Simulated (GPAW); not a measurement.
SiC (Moissanite 3C):

```
Si C
1.0
     3.08157    0.00000    0.00000
     1.54079    2.66872    0.00000
     1.54079    0.88957    2.51609
Si C
1 1
Direct
  0.00000 0.00000 0.00000
  0.75000 0.75000 0.75000
```

Program: GPAW 26.7.0. Alike in all runs: no spin polarisation; k mesh 10 × 10 × 10; cutoff (eV) 800.

Q: Order these runs on this cell by their pressure, lowest first.
A. level revPBE; potentials or basis the program's PAW data sets (release 1.2.1) made for this functional, pw; cell as given; smearing fermi-dirac 0.05 eV; band path GXWKGLUWLK,UX; band points 100
B. level PBEsol; potentials or basis PAW data sets generated in the run's folder for this functional, pw; cell the cell as VASP's run set it; smearing gaussian 0.1 eV
C. level PW91; potentials or basis PAW data sets generated in the run's folder for this functional, pw; cell as given; smearing fermi-dirac 0.05 eV; band path GXWKGLUWLK,UX; band points 80
D. level BLYP; potentials or basis PAW data sets generated in the run's folder for this functional, pw; cell as given; smearing fermi-dirac 0.05 eV; band path GXWKGLUWLK,UX; band points 60; eigensolver davidson
E. level LDA; potentials or basis the program's PAW data sets (release 1.2.1) made for this functional, pw; cell as given; smearing fermi-dirac 0.05 eV; band path GXWKGLUWLK,UX; band points 100

A: E (-3.3 GPa), B (1.0 GPa), C (4.0 GPa), A (7.0 GPa), D (8.7 GPa).

Not every run made on this cell is shown here.

Wall times with 2 atoms in the input: PBEsol single point, 15 s; LDA band structure, 21 s; PW91 band structure, 29 s; revPBE band structure, 30 s; BLYP band structure, 39 s. They ran on one thread of various AMD EPYC and Arm Neoverse processors. The times give a sense of scale, and aren't a controlled comparison. The hosts were shared, so the times are rough.
